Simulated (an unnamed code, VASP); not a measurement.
**Cross-check of B26P26S (V_B-S_P) between VASP and the unnamed code**

Aim: how closely do two programs agree when they are given the same cell, functional and k mesh? The cell is taken from a series of runs on this material, whose earlier steps may have relaxed, scaled, displaced or heated it; both programs get it as it stands.

Main program and level: unnamed code; plane waves, with VASP 6.6.1 beside it; r2SCAN.

### Step 1. Set-up

The cell holds 53 atoms: 26 B, 26 P and 1 S. Cell: a = 9.623 Å, b = 9.623 Å, c = 9.623 Å, α = 60.0°, β = 60.0°, γ = 60.0°. It derives from BP (BP (F-43m)). Nearest the centre at fractional (0.625, 0.292, 0.625): S53 at 1.02 Å, B15 at 2.48 Å, B23 at 2.48 Å, B21 at 2.48 Å, P39 at 2.49 Å, P37 at 2.50 Å, P45 at 2.50 Å, P31 at 3.34 Å.

As a file:

```xyz
53
Lattice="0.0000 6.8046 6.8046 6.8046 0.0000 6.8046 6.8046 6.8046 0.0000" Properties=species:S:1:pos:R:3 pbc="T T T"
B     0.0057    0.0059    0.0062
B     2.2713    2.2745    0.0034
B     4.5568   11.3383    6.8115
B     2.2750    0.0092    2.2754
B     4.5568    9.0826    9.0672
B     6.8167    4.5445    2.2735
B     4.5447    0.0117    4.5452
B     6.8103    2.2773    4.5395
B     9.0795    4.5465    4.5427
B     0.0029    2.2745    2.2717
B     2.2713    4.5429    2.2718
B    11.3392    6.8062    9.0666
B     9.0668    9.0826    4.5572
B     4.5347    4.5331    4.5351
B     6.7787    6.7962    4.5252
B     4.5390    2.2773    6.8108
B     6.8075    4.5428    6.8080
B     9.0668    6.8283    6.8115
B     6.8110   11.3383    4.5572
B     9.0661    6.8062   11.3397
B    11.3292    9.0503   11.3297
B     2.2730    4.5445    6.8172
B     4.5247    6.7962    6.7792
B     4.5423    4.5465    9.0800
B     6.8110    6.8283    9.0672
B     9.0776    9.0882    9.0781
P     3.4015    3.4008    3.4020
P     5.6623    5.6632    3.3922
P     7.9352    7.9528    3.4148
P     5.6727    3.4071    5.6731
P     7.9352    5.6858    5.6818
P    10.2085    7.9469    5.6758
P     7.9409    3.4078    7.9413
P    10.2061    5.6731    7.9344
P    12.4772    7.9442    7.9406
P     3.3917    5.6632    5.6628
P     7.9596   10.2312    5.6959
P     5.6813    5.6858    7.9357
P     7.9596    7.9670    7.9601
P    10.2149   10.2183    7.9472
P     7.9339    5.6731   10.2066
P    10.1963    7.9338   10.1968
P    12.4859   10.2067   10.2193
P     3.4143    7.9528    7.9357
P     5.6955   10.2312    7.9601
P     7.9468   12.4865    7.9472
P     5.6754    7.9469   10.2089
P     7.9468   10.2183   10.2154
P    10.2150   12.4865   10.2155
P     7.9401    7.9442   12.4777
P    10.2189   10.2067   12.4864
P    12.4799   12.4800   12.4804
S     5.6472    7.9187    5.6477
```

### Step 2. The unnamed code: single point, r2SCAN

The unnamed code runs on its PAW soft_1 files.

A single point takes one fixed geometry, so differences don't come from the geometry; what else differs is listed under the comparison.

input.yaml reads:

```yaml
crystal:
  checkpoint: "../q0_M2.relax.run"
  host: checkpoint
basis:
  ecutwfc: 500
  xc_grid: 2
hamiltonian:
  xc: r2scan
  pseudopotentials: { kind: paw, paw: { folder: soft_1 } }
kpoints:
  mp_grid: { grid: [2, 2, 2], shift: [0.5, 0.5, 0.5] }
magnetization:
  spin_polarized: true
  initial_magnetization: 2
  spin_locking: { lock_magnetization: hard }
scf:
  occupations: { method: fixed }
  max_iter: 60
output:
  forces: true
  eigenvalues: true
  charged_corrections:
    epsilon: 9.31
    static_epsilon: 9.42
    defect_position: [0.625, 0.291667, 0.625]
  eigenstates: { localisation: true }
  populations: true
  efg: {}
  band_densities: [{ bands: [v1, v1] }, { bands: [c1, c1] }]
  write_density: true
  write_potential: true
  volumetric_format: npy
checkpoint:
  read: "../q0_M2.relax.run"
  write: "../q0_M2.point.run"
  compress: false
  write_wavefunctions: false
  write_every: 100000
```

The run is started by

```console
$ dft run input.yaml --threads 4 --pin off --max-ram 7536MiB --backend cpu --events-out ev --progress --plain --runs-dir out
```

Numbers of over 12 decimals in the logs are rounded to 6 here.

The program printed:

```text
Warning: at least one further symmetry operation maps every atom of the structure, as the run holds it, onto an atom to within 2.61e-5 (fractional), and is not used: no operation is sought that the atoms, as the run holds them, miss by more than 2.00e-5, twice crystal.symmetry.tolerance (1.0e-5). The run uses 1 unitary operations. The run imposes no operation that its atoms and lattice do not hold. Figures that only  [...]
Warning: This run holds its total moment fixed (magnetization.spin_locking.lock_magnetization: hard) and mixes its density by anderson or broyden (scf.mixing.algorithm, typed or taken by auto). Slabs with a fixed moment have converged under broyden above another state at the same moment, at the default mixing steps and at smaller ones, and under scf.lower_state_search: standard, light or off a state that such a mixer [...]
crystal.checkpoint: the structure is that of <dir>, a `relax` run, at its step 5: its result, under r2scan at a charge of 0 e; 53 atoms read, 0 with a starting moment; crystal.structure_sha256 for this input is
Engine: dft, aarch64-unknown-linux-gnu
Pseudopotentials: kind: paw
Pseudopotential: B, paw, valence charge 3, recommended cutoff 500 eV (meta_gga), soft_1/B.paw
Pseudopotential: P, paw, valence charge 5, recommended cutoff 500 eV (meta_gga), soft_1/P.paw
Pseudopotential: S, paw, valence charge 6, recommended cutoff 500 eV (meta_gga), soft_1/S.paw
Functional definition: r2SCAN
  parameter k0 = 0.174
  parameter k1 = 0.065
  parameter a1 = 4.9479
  exchange = r2scan_x(k0 = k0, k1 = k1, a1 = a1)
  correlation = r2scan_c
Crystal: 53 atoms, lattice volume = 630.129 Å³
Basis set: ecut = 500 eV, 16049 PW (Γ), exchange–correlation on 144×144×144 points (8 copies of the dense FFT grid, shifted against one another)
Bands: 161, of which v1, the nominal top of the filled ones, is band 107 counted from 1 (106 counted from 0)
Symmetry: 1 space group operations
Space group: P1 (ITA 1), of the structure as read, at distance tolerance 8.6e-5 Å
Magnetic group: BNS 1.1 (UNI 1), of the structure as read, at distance tolerance 8.6e-5 Å
k-points: 4 of 8 (time reversal used)
Non-local potential: B, projectors of the file, l = 0: 2, l = 1: 2, l = 2: 1
Non-local potential: P, projectors of the file, l = 0: 2, l = 1: 2, l = 2: 1
Non-local potential: S, projectors of the file, l = 0: 2, l = 1: 2, l = 2: 1
PAW form: soft (Blöchl's): semilocal exchange-correlation on the pseudo side does not see the compensation charge
PAW frozen core: B, regenerated for the run's functional (the file was generated under x = pbe(κ = 0.804, μ = 0.219515), c = pbe(β = 0.066725))
PAW frozen core: P, regenerated for the run's functional (the file was generated under x = pbe(κ = 0.804, μ = 0.219515), c = pbe(β = 0.066725))
PAW frozen core: S, regenerated for the run's functional (the file was generated under x = pbe(κ = 0.804, μ = 0.219515), c = pbe(β = 0.066725))
PAW one-centre angular grid: B, 302 points (default); XC on 223 of its mesh's 2233 points in the sphere
PAW one-centre angular grid: P, 302 points (default); XC on 160 Gauss nodes
PAW one-centre angular grid: S, 302 points (default); XC on 160 Gauss nodes
Initial density: read from a saved state, or passed on in memory by an earlier SCF of this step, an earlier step, the calling program or the single point that the run made first
Stability of the state it starts from, as read at its close in the collinear treatment: not read, because the mixer in use, unlike msr1, does not test its closes by its own steps (another_mixer); its run was given moments
Starting moments: Σ|m| = 2 μB on 53 of 53 sites; this step starts from the density that it was given
Initial wavefunctions: those read from a saved state, or passed on in memory by an earlier step or the calling program
Functional: x = r2scan, c = r2scan; τ floored in thin density (d = 2e-4 eV/Å³)
[...]
electrostatic potential = -1494.853020 V   contact ρ = 16084.202747 e/Å³   contact ρ_s (e/Å³): all electrons +0.040606, valence +0.039193
  atom  52  B  V_zz =    -0.164283   η = 0.8692   by run symmetry: allowed
            electrostatic potential = -325.727031 V   contact ρ = 485.063137 e/Å³   contact ρ_s (e/Å³): all electrons -0.018179, valence -0.014252
  atom  53  P  V_zz =    +0.324904   η = 0.3569   by run symmetry: allowed
            electrostatic potential = -1494.992017 V   contact ρ = 16084.134038 e/Å³   contact ρ_s (e/Å³): all electrons -0.016920, valence -0.016663
--- Band table (eV; the first three rows and the last of 8) ---
  k-point 0 ↑: bands = [... 103 lower, 8.2136, 8.3747, 8.3747, 9.4790, 9.4791, 10.8951, 10.9413, 10.9414, ... 50 higher]
  k-point 1 ↑: bands = [... 103 lower, 7.6095, 8.1905, 8.2203, 8.5786, 9.2562, 10.8343, 11.6404, 11.7810, ... 50 higher]
  k-point 2 ↑: bands = [... 103 lower, 7.6095, 8.1906, 8.2203, 8.5786, 9.2561, 10.8343, 11.6404, 11.7810, ... 50 higher]
  k-point 3 ↓: bands = [... 103 lower, 7.8599, 8.2795, 8.5570, 9.2638, 10.1196, 10.8665, 11.6765, 11.8158, ... 50 higher]
--- Löwdin populations: 53 sites ---
  site symbol       q [e]    m [muB]
     0      B      3.6329    -0.0010
     1      P      4.2910     0.0571
     2      B      3.6348     0.0002
     3      P      4.2914     0.0328
     4      B      3.6279     0.0204
     5      P      4.3073     0.0031
     6      B      3.6269     0.0023
     7      P      4.2991     0.0073
     8      B      3.6279     0.0204
     9      P      4.3073     0.0031
    10      B      3.6358    -0.0073
    11      P      4.2947     0.0025
    12      B      3.6389    -0.0008
    13      P      4.2991     0.0058
    14      B      3.6329    -0.0010
    15      P      4.2910     0.0570
    16      B      3.6269     0.0023
    17      P      4.2991     0.0073
    18      B      3.6348     0.0002
    19      P      4.2913     0.0328
    20      B      3.6355    -0.0039
    21      S      5.5657     0.0357
    22      B      3.6366    -0.0032
    23      P      4.5379     0.4774
[...]
45      P      4.2927     0.0063
    46      P      4.3008     0.0007
    47      B      3.6269     0.0023
    48      P      4.2991     0.0073
    49      B      3.6279     0.0205
    50      P      4.3073     0.0031
    51      B      3.6358    -0.0073
    52      P      4.2947     0.0025
  spilling = 0.008344 (of n_electrons = 214.000000)
--- Band densities, each state counted as filled ---
  window                                       electrons  max residual (eV)  cut levels
  bands: [v1, v1]                    1.000000 + 1.000000             3.0e-5           2
  bands: [c1, c1]                    1.000000 + 1.000000             2.6e-5           2
```

Elapsed: 47 s, on 4 threads of Arm Neoverse V2, shared host; peak memory 2.9 GiB.

### Step 3. VASP: single point, r2SCAN

The same cell, functional and mesh now go to VASP, with its own data sets.

Lines of VASP's logs that name or quote its potential files are left out.

INCAR reads:

```
SYSTEM = B26P26S
PREC = Accurate
ENCUT = 460
EDIFF = 1E-06
NELM = 200
ISMEAR = 0
SIGMA = 0.01
LREAL = Auto
ALGO = Normal
METAGGA = R2SCAN
LASPH = .TRUE.
NBANDS = 144
ISPIN = 2
MAGMOM = -0 0 0.02 0 0.02 0 -0 -0 0 0 -0 -0 0.02 -0 0.01 -0 0 0.02 0.02 -0 0.01 0 0.01 0 0.02 0 0.03 0.02 0 0 0 0 0 0.03 0 0.02 0.16 0 0.16 0 0.03 0.02 0 0 0.16 0 0 0 0 0 0 0 0.02
LORBIT = 11
LWAVE = .FALSE.
LCHARG = .FALSE.
ISIF = 2
ISYM = 0
NUPDOWN = 2
GGA_COMPAT = .FALSE.
LMIXTAU = .TRUE.
KPAR = 4
```

POSCAR reads:

```
B26P26S
1.0
    0.0000000000      6.8045562257      6.8045562257
    6.8045562257      0.0000000000      6.8045562257
    6.8045562257      6.8045562257      0.0000000000
B P S
26 26 1
Direct
    0.0004714137      0.0004434152      0.0004015397
    0.0004875864      0.0000154281      0.3337685464
    0.9988182654      0.0022039214      0.6674605892
    0.0007121275      0.3336852257      0.0006422535
    0.9988182654      0.3337074709      0.3359570397
    0.0000998152      0.3340156935      0.6677688118
    0.0008927194      0.6670697272      0.0008228455
    0.0004714137      0.6666484214      0.3341965335
    0.0007121275      0.6668891352      0.6674383440
    0.3338384203      0.0000154281      0.0004177125
    0.3338451901      0.0000221979      0.3337753162
    0.3331251347      0.9993021425      0.6671124305
    0.3360269137      0.3337074709      0.9987483915
    0.3331251347      0.3333593122      0.3330552608
    0.3337931930      0.3312261320      0.6649792503
    0.3342664074      0.6666484214      0.0004015397
    0.3338384203      0.6666645942      0.3337685464
    0.3360269137      0.6649952732      0.6674605892
    0.6675304631      0.0022039214      0.9987483915
    0.6671823044      0.9993021425      0.3330552608
    0.6650491242      0.9999702008      0.6649792503
    0.6678386857      0.3340156935      0.0000299413
    0.6650491242      0.3312261320      0.3337233191
    0.6675082179      0.6668891352      0.0006422535
    0.6675304631      0.6649952732      0.3359570397
    0.6678386857      0.6662768230      0.6677688118
    0.2499295216      0.2500319564      0.2498596477
    0.2493293950      0.2491903821      0.5829435004
    0.2522139308      0.2496218961      0.9165394501
    0.2503869857      0.5833408449      0.2503171118
    0.2522139308      0.5827863318      0.5833750144
    0.2508787236      0.5832433689      0.9169964872
    0.2504419596      0.9166189674      0.2503720857
    0.2499295216      0.9161065294      0.5837850747
    0.2503869857      0.9165639935      0.9170939632
    0.5830133743      0.2491903821      0.2492595211
    0.5854507979      0.2516278057      0.9181238559
    0.5834448883      0.5827863318      0.2521440569
    0.5854507979      0.5843707376      0.5853809240
    0.5842094922      0.5837190464      0.9174721647
    0.5838549486      0.9161065294      0.2498596477
    0.5830133743      0.9155064028      0.5829435004
    0.5834448883      0.9183909386      0.9165394501
    0.9166093240      0.2496218961      0.2521440569
    0.9181937298      0.2516278057      0.5853809240
    0.9175420386      0.2503865000      0.9174721647
    0.9170663611      0.5832433689      0.2508088497
    0.9175420386      0.5837190464      0.5841396183
    0.9175454367      0.5837224445      0.9174755628
    0.9171638371      0.9165639935      0.2503171118
    0.9166093240      0.9183909386      0.5833750144
    0.9170663611      0.9170557314      0.9169964872
    0.5819046879      0.2480816957      0.5818348140
```

KPOINTS reads:

```
Points of the shifted mesh
8
Reciprocal
 0.2500000000  0.2500000000  0.2500000000 1
 0.2500000000  0.2500000000  0.7500000000 1
 0.2500000000  0.7500000000  0.2500000000 1
 0.2500000000  0.7500000000  0.7500000000 1
 0.7500000000  0.2500000000  0.2500000000 1
 0.7500000000  0.2500000000  0.7500000000 1
 0.7500000000  0.7500000000  0.2500000000 1
 0.7500000000  0.7500000000  0.7500000000 1
```

PAW data sets: B, P and S (PBE family, release 64).

The run is started by

```console
$ mpirun -np 8 vasp_std
```

The program printed:

```text
[banner, memory and clock lines left out]
running    8 mpi-ranks, on    1 nodes
[...]
|                                                                             |
|           W    W    AA    RRRRR   N    N  II  N    N   GGGG   !!!           |
|           W    W   A  A   R    R  NN   N  II  NN   N  G    G  !!!           |
|           W    W  A    A  R    R  N N  N  II  N N  N  G       !!!           |
|           W WW W  AAAAAA  RRRRR   N  N N  II  N  N N  G  GGG   !            |
|           WW  WW  A    A  R   R   N   NN  II  N   NN  G    G                |
|           W    W  A    A  R    R  N    N  II  N    N   GGGG   !!!           |
|                                                                             |
|     For optimal performance we recommend to set                             |
|       NCORE = 2 up to number-of-cores-per-socket                            |
|     NCORE specifies how many cores store one orbital (NPAR=cpu/NCORE).      |
|     This setting can greatly improve the performance of VASP for DFT.       |
[...]
|                                                                             |
|     You enforced a specific xc type in the INCAR file but a different       |
|     [... a line on the potential file left out ...]
|     I HOPE YOU KNOW WHAT YOU ARE DOING!                                     |
|                                                                             |

 LDA part: xc-table for (None), standard interpolation
 POSCAR, INCAR and KPOINTS ok, starting setup
[...]
entering main loop
       N       E                     dE             d eps       ncg     rms          rms(c)
DAV:   1     0.535577713122E+03    0.53558E+03   -0.90562E+04  4608   0.124E+03
DAV:   2    -0.438885918784E+03   -0.97446E+03   -0.92369E+03  5584   0.222E+02
DAV:   3    -0.503442744374E+03   -0.64557E+02   -0.63575E+02  5704   0.542E+01
DAV:   4    -0.504891549499E+03   -0.14488E+01   -0.14382E+01  5768   0.867E+00
[...]
DAV:  16    -0.455373647044E+03    0.11004E-04   -0.36441E-05  5048   0.189E-02    0.189E-02
DAV:  17    -0.455373677902E+03   -0.30858E-04   -0.19389E-05  5096   0.160E-02    0.914E-03
DAV:  18    -0.455373678820E+03   -0.91817E-06   -0.32573E-06  5016   0.442E-03
   1 F= -.45537368E+03 E0= -.45537368E+03  d E =-.276878E-21  mag=     2.0000
```

OUTCAR, selected parts (step 3):

```text
  FREE ENERGIE OF THE ION-ELECTRON SYSTEM (eV)
  ---------------------------------------------------
  free  energy   TOTEN  =      -455.3736788202 eV

  energy  without entropy=     -455.3736788202  energy(sigma->0) =     -455.37367882

 magnetization (x)
# of ion       s       p       d       tot
------------------------------------------
    1       -0.000  -0.000   0.000  -0.000
    2       -0.000   0.000   0.000   0.000
    3        0.003   0.018   0.000   0.021
    4        0.000   0.001   0.000   0.001
    5        0.003   0.018   0.000   0.021
    6       -0.001   0.001   0.000   0.001
    7       -0.000  -0.000   0.000  -0.000
    8       -0.000  -0.000   0.000  -0.000
    9        0.000   0.001   0.000   0.001
   10       -0.000   0.000   0.000   0.000
   11       -0.001  -0.001   0.000  -0.002
   12       -0.001  -0.001   0.000  -0.001
   13        0.003   0.018   0.000   0.021
[...]
--------------------------------------------------
tot          0.161   1.000   0.000   1.162

[... 1 further part left out ...]
```

The run ends at a pressure of -0.46 GPa, with forces up to 0.050 eV/Å.

### Step 4. Side by side

Known differences besides the potentials themselves: VASP starts from the moments at which the unnamed code ended; VASP keeps PBE cores, the unnamed code makes them for the functional; fixed occupations in the unnamed code, narrow Gaussian smearing in VASP; the cutoff is 500 eV in the unnamed code and 460 eV in VASP (PREC = Accurate, projectors in real space); site moments are counted in spheres of each program's own size. Total energies have different zeros and are not compared.

Both answers:

| quantity | unnamed code | VASP | difference |
| --- | --- | --- | --- |
| total moment, fixed by the input (μB) | 2.00 | 2.00 | 0.00 |
| moment on P37 (μB) | 0.17 | 0.25 | -0.08 |
| moment on P45 (μB) | 0.17 | 0.25 | -0.08 |
| moment on P39 (μB) | 0.17 | 0.25 | -0.08 |

The largest component of a force difference here is 26 meV/Å.

### Step 5. Summary of results

```yaml
difference_in_moment_on_p37_single_point_r2scan: -0.081 μB
r_m_s_force_difference_single_point_r2scan: 6.9 meV/Å
```

The r.m.s. force difference is 6.9 meV/Å (single point, r2SCAN), within the 12 meV/Å picked in this series as the mark of a large difference. How closely two codes agree says nothing of how well the functional describes the real material.

[Lines on the potential files, build, host, timing and source positions are cut from VASP's logs without a mark.]

[Logs are printed without paths, hosts, clocks, repeated set-up lines and the standing remarks that a program may print on its own settings, such as how far it seeks lower states.]

[Hosts, paths, dates, database ids (printed as entryN), source tags and the programs' standing remarks are cut or masked in the printed files.]

[VASP runs that did not converge can be left out without a line of their own.]
